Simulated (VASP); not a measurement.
AlPt3, 4 atoms in the cell. It takes space group Pm-3m (No. 221, cubic). Conventional cell: a = 3.876 Å, b = 3.876 Å, c = 3.876 Å, α = 90.00°, β = 90.00°, γ = 90.00°. Al (site symmetry m-3m) has 12 Pt at 2.74 Å as nearest neighbours. Pt (site symmetry 4/mmm) has 4 Al at 2.74 Å and 8 Pt at 2.74 Å as nearest neighbours. The cell comes from a database or a generator and needn't be the stable form of this composition.

| Quantity | Value |
| --- | --- |
| Program | VASP 6.6.1 |
| Task | electric field gradients |
| Functional | PBEsol |
| Potentials or basis | VASP PAW PBE potentials, release 64 (Al, Pt) |
| Cutoff | 520 eV |
| k mesh | 12 × 12 × 12 |
| Occupations | fermi-dirac, width 0.15 eV |
| Spin | no spin polarisation |
| Dipole correction | no |
| Further INCAR settings | ALGO = Normal; EDIFF = 1e-08; NBANDS = 24 |

Potentials or basis: VASP PAW PBE potentials, release 64 (Al, Pt).

The run is started by

```sh
$ cat potpaw_PBE.64/Al/POTCAR potpaw_PBE.64/Pt/POTCAR > POTCAR
$ mpirun -np 1 vasp_std > vasp.out
```

Hardware: 1 thread of Intel(R) Xeon(R) 6975P-C (Granite Rapids), on a shared host.

Q: How long does it take, and how much memory?

A: It took 74 s on 1 thread of Intel(R) Xeon(R) 6975P-C (Granite Rapids) (shared host), peak memory 0.24 GiB. Counts: scf iterations 16, k points 84.
